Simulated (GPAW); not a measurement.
Runs of GPAW 26.7.0 on BN. It takes space group Pnma (No. 62, orthorhombic). Conventional cell: a = 4.880 Å, b = 2.591 Å, c = 4.292 Å, α = 90.00°, β = 90.00°, γ = 90.00°. Around N (site symmetry m) lie 4 B at 1.51 to 1.65 Å. Around B (site symmetry m) lie 4 N at 1.51 to 1.65 Å. Measurements of this composition are mostly on another form, of space group No. 194.

```tsv
task	level	potentials or basis	cell	k mesh	band path	band points	gap on the mesh (eV)	pressure (GPa)	largest force (eV/Å)
single point	PBE	GPAW PAW data sets (gpaw-data 1.2.1), pw	as given	6 × 10 × 6	-	-	5.68	(c)	0.06
single point	PBE	GPAW PAW data sets (gpaw-data 1.2.1), pw	atoms moved at random, drawn with an rms of 0.05 Å	6 × 10 × 6	-	-	5.33	1.6	3.30
band structure	r2SCAN	GPAW PAW data sets (gpaw-data 1.2.1), pw	as given	4 × 7 × 4	GXSYGZURTZ,YT,UX,SR	100	6.28	-5.8	(a)
band structure	LDA	the program's PAW data sets (release 1.2.1) made for this functional, pw	as given	4 × 7 × 4	GXSYGZURTZ,YT,UX,SR	100	5.64	-12.7	0.12
single point	TB-mBJ	GPAW PAW data sets for LDA (gpaw-data 1.2.1), pw	as given	4 × 8 × 4	-	-	(b)	-	-
```

Alike in all rows: no spin polarisation; cutoff (eV) 800; smearing fermi-dirac 0.05 eV.

Task: Estimate the missing entries.

Result: (a) 0.08; (b) 7.26; (c) -1.2.

Caveats: the PAW data sets were made with another functional, which shifts forces and pressure a little (some runs); a model potential gives levels but no total energy (some runs).

A k mesh can miss the band edges.

Wall-clock times with 8 atoms in the input: LDA band structure, 6.1 min; PBE single point (2 runs), 8.9 to 9.2 min each; r2SCAN band structure, 18 min; TB-mBJ single point, 20 min. They ran on one thread of Intel Xeon at 2.5 GHz (Skylake/Cascade Lake). This isn't a like-for-like benchmark. The hosts were shared with other jobs, which can slow a run.
